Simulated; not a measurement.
MoSe₂, DFT, LDA, PAW with the program's default frozen-core files, scalar-relativistic, run on 1 thread of Intel(R) Xeon(R) 6975P-C (Granite Rapids) on a shared host.

The geometry is COD entry 1528933, unchecked; take it as a test cell. The listed cell was then made from it by scaling, straining or moving an atom.

Command: `dft run input.yaml --threads 1 --pin off --max-ram 6144MiB --backend cpu --events-out ev --progress --plain --runs-dir out`

```yaml
crystal:
  lattice:
    - [1.7572157326, 1.0719691036, 6.5029448005]
    - [-1.53478616, 1.0225890752, 6.4535647722]
    - [0.0684504273, -1.8036781789, 6.4354904273]
  atoms:
    - { symbol: Mo, position: [0.6667, 0.6667, 0.6667] }
    - { symbol: Se, position: [0.2503666667, 0.2503666667, 0.2503666667] }
    - { symbol: Se, position: [0.4167, 0.4167, 0.4167] }
kpoints:
  mp_grid: { grid: [13, 13, 13] }
scf:
  occupations: { method: fermi_dirac, width: 0.08 }
hamiltonian:
  xc: lda
  pseudopotentials: { kind: paw }
output:
  forces: true
  stress: true
  eigenvalues: true
  efg: { contact_densities: true }
  write_density: true
  write_potential: true
  elf: true
  volumetric_format: npy
```

Question: How large is the problem that the program sets up?

Answer: 1099 irreducible k-points, 1207 plane waves at Γ, 28 bands.

Question: About how long does it take, and how much memory does it use?

Answer: 100 s of wall time for 7 SCF iterations, with a peak of 1.7 GiB. Times on shared machines scatter by tens of per cent.

Question: And the same cell and mesh by all-electron PAW (datasets made for this crystal), asked for forces, stress, eigenvalues, efg, on the same hardware?

Answer: 3.5 min, peak memory 4.4 GiB.
